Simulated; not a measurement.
**HgTe: how settings move the results**

One table from this session's results is given with a row withheld; the runs are named, their logs left out.

Computed with an electronic-structure code (DFT PBE, scalar-relativistic, plane waves, PAW, unless a step's input says otherwise).

1 further run of the same task is left out (set aside as unsound or not needed).

## The system as given

The structure is trigonal, space group P3_121 (No. 152). Conventional cell: a = 4.655 Å, b = 4.655 Å, c = 10.423 Å, α = 90.00°, β = 90.00°, γ = 120.00°. Hg (site symmetry 2) is surrounded by 2 Te at 2.72 Å. Around Te (site symmetry 2) lie 2 Hg at 2.72 Å.

Coordinates:

```cif
data_structure
_symmetry_space_group_name_H-M 'P 1'
_symmetry_Int_Tables_number 1
_cell_length_a 4.6554
_cell_length_b 4.6554
_cell_length_c 10.4232
_cell_angle_alpha 90.000
_cell_angle_beta 90.000
_cell_angle_gamma 120.000
_cell_volume 195.64
loop_
_atom_site_label
_atom_site_type_symbol
_atom_site_fract_x
_atom_site_fract_y
_atom_site_fract_z
_atom_site_occupancy
Hg1 Hg 0.31614 0.31614 0.00000 1
Hg2 Hg 0.00000 0.68386 0.66667 1
Hg3 Hg 0.68386 0.00000 0.33333 1
Te1 Te 0.48557 0.48557 0.50000 1
Te2 Te 0.00000 0.51443 0.16667 1
Te3 Te 0.51443 0.00000 0.83333 1
```

The structure comes from the Materials Project (structure only); it is used as listed.

## The base input

Input file input.yaml:

```yaml
crystal:
  lattice:
    - [4.6554375016, 0.0, 0.0]
    - [-2.3277187508, 4.0317271421, 0.0]
    - [0.0, 0.0, 10.42318864]
  atoms:
    - { symbol: Hg, position: [0.31614153, 0.31614153, 0.0] }
    - { symbol: Hg, position: [0.0, 0.68385847, 0.66666667] }
    - { symbol: Hg, position: [0.68385847, 0.0, 0.33333333] }
    - { symbol: Te, position: [0.48557095, 0.48557095, 0.5] }
    - { symbol: Te, position: [0.0, 0.51442905, 0.16666667] }
    - { symbol: Te, position: [0.51442905, 0.0, 0.83333333] }
basis:
  ecutwfc: 420
kpoints:
  mp_grid: { grid: [6, 6, 4] }
hamiltonian:
  xc: pbe
scf:
  occupations: { method: gaussian, width: 0.02 }
output:
  forces: true
  stress: true
  eigenvalues: true
  populations: true
  write_density: true
  write_potential: true
  elf: true
  volumetric_format: npy
```

It was run beforehand and gave: -10396.8148 eV/atom at zero smearing, pressure 1.05 GPa, largest force 0.145 eV/Å, gap on the mesh 0.65 eV, in 6 SCF cycles and 30 s.

The first run:

Input file input.yaml:

```yaml
crystal:
  lattice:
    - [4.6554375016, 0.0, 0.0]
    - [-2.3277187508, 4.0317271421, 0.0]
    - [0.0, 0.0, 10.42318864]
  atoms:
    - { symbol: Hg, position: [0.31614153, 0.31614153, 0.0] }
    - { symbol: Hg, position: [0.0, 0.68385847, 0.6666666667] }
    - { symbol: Hg, position: [0.68385847, 0.0, 0.3333333333] }
    - { symbol: Te, position: [0.48557095, 0.48557095, 0.5] }
    - { symbol: Te, position: [0.0, 0.51442905, 0.1666666667] }
    - { symbol: Te, position: [0.51442905, 0.0, 0.8333333333] }
basis:
  ecutwfc: 150
kpoints:
  mp_grid: { grid: [6, 6, 4] }
hamiltonian:
  xc: pbe
scf:
  occupations: { method: gaussian, width: 0.02 }
output:
  forces: true
  stress: true
  eigenvalues: true
```

Command:

```sh
$ dft run input.yaml --threads 1 --pin off --max-ram 2560MiB --backend cpu --events-out ev --progress --plain --runs-dir out
```

Steps of the session up to this table: Plane-wave cutoff: 150 eV; Plane-wave cutoff set to 200 eV; Plane-wave cutoff: 250 eV; Plane-wave cutoff set to 300 eV; Plane-wave cutoff: 350 eV; Plane-wave cutoff set to 380 eV; Plane-wave cutoff: 460 eV; Plane-wave cutoff set to 520 eV; Plane-wave cutoff set to 600 eV; Plane-wave cutoff: 700 eV; Plane-wave cutoff set to 850 eV.

One table of the session follows, with a row left open; its other results are not shown here.

It belongs to the step «What the plane-wave cutoff changes». 

| cutoff (eV) | ΔE (meV/atom) | pressure (GPa) | largest change of a force component (eV/Å) | gap on the mesh (eV) |
| --- | --- | --- | --- | --- |
| 150 | 55318 | 2.81 | 1.137 | 0.680 |
| 200 | 8927 | 0.00 | 0.165 | 0.521 |
| 250 | ? | ? | ? | ? |
| 300 | 94.2 | 1.14 | 0.024 | 0.641 |
| 350 | 5.18 | 1.06 | 0.002 | 0.645 |
| 380 | 2.50 | 1.06 | 0.001 | 0.645 |
| 420 | 1.70 | 1.05 | 0.001 | 0.645 |
| 460 | 0.76 | 1.05 | 0.001 | 0.645 |
| 520 | 0.23 | 1.05 | 0.000 | 0.645 |
| 600 | 0.10 | 1.05 | 0.000 | 0.645 |
| 700 | 0.04 | 1.05 | 0.000 | 0.645 |
| 850 | 0.00 | 1.05 | 0.000 | 0.645 |

Estimate the missing values for cutoff (eV) = 250.

Worked estimate for «ΔE (meV/atom)». A straight line through the neighbours (200, 8927) and (300, 94.2) gives 8927 + (94.2 − 8927) × (250 − 200) / (300 − 200) = 4511; a parabola fitted to 4 rows on both sides gives -3206.

The run gave: ΔE (meV/atom): 1146; pressure (GPa): 1.25; largest change of a force component (eV/Å): 0.057; gap on the mesh (eV): 0.627. In «ΔE (meV/atom)» the line misses by +3365 and the parabola by -4352. Between these rows the values bend or scatter more than so simple an estimate can follow.

To keep in mind: Warnings in the runs' records: cutoff below recommended.

Time and hardware: 12 of the runs behind this (PBE single point; inputs of 6 atoms) took 9.1 to 78 s of wall time each (median 24 s), on one thread of AMD EPYC 7R43 (Zen 3) or Intel Xeon at 2.7 GHz. The hosts were shared, so the times are rough. The program was a development build.
